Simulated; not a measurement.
**²⁷Al nuclear quadrupole resonance in Al₃BC₃**

Cell: a Materials Project structure (computed, not necessarily an observed phase), atoms as given.

Space group P6_3cm (No. 185); a = 5.8938, c = 15.8454 Å, γ = 120.00°.

```csv
site,Wyckoff,site symmetry,x,y,z
Al1,6c,..m,0.0000,0.3198,0.6229
Al7,6c,..m,0.3477,0.3477,0.3775
Al13,4b,3..,0.6667,0.3333,0.2378
Al17,2a,3.m,0.0000,0.0000,0.7674
B19,2a,3.m,0.0000,0.0000,0.9904
B21,4b,3..,0.3333,0.6667,0.0064
C25,2a,3.m,0.0000,0.0000,0.9005
C27,4b,3..,0.3333,0.6667,0.0970
C29,6c,..m,0.6669,0.6669,0.7501
C35,2a,3.m,0.0000,0.0000,0.0811
C37,4b,3..,0.3333,0.6667,0.9159
```

One atom of each set is listed.

Level of theory: DFT, PBE, plane waves and PAW, scalar-relativistic, 420 eV cutoff, Γ-centred 6×6×2 k-points, Fermi–Dirac smearing 0.02 eV.

²⁷Al: I = 5/2, Q = 146.6 mb (year-2017 value). Static lattice, zero field.

Question: At which frequencies do the ²⁷Al NQR lines lie?

Answer: For I = 5/2 and η = 0 the lines are 3|C_Q|/20 and twice that; η pulls their ratio below 2.

```csv
site,atoms,V_zz (10²¹ V/m²),C_Q (MHz),η,line frequencies (MHz)
Al1,6,-1.43,-5.07,0.32,"0.842, 1.49"
Al7,6,1.55,5.50,0.38,"0.948, 1.60"
Al13,4,6.28,22.2,0.00,"3.34, 6.67"
Al17,2,4.66,16.5,0.00,"2.48, 4.96"
```

An axis of threefold or higher order runs through Al13 and Al17, so V_zz lies along it and η is zero.

Hardware: 1 thread of Arm Neoverse V1 (aarch64; 8 cores open to the job, memory cap 2.5 GiB, no GPU), a shared host with a load of 0.3 a core. Wall time 2 min, CPU time 2 min, peak memory 1 GiB.
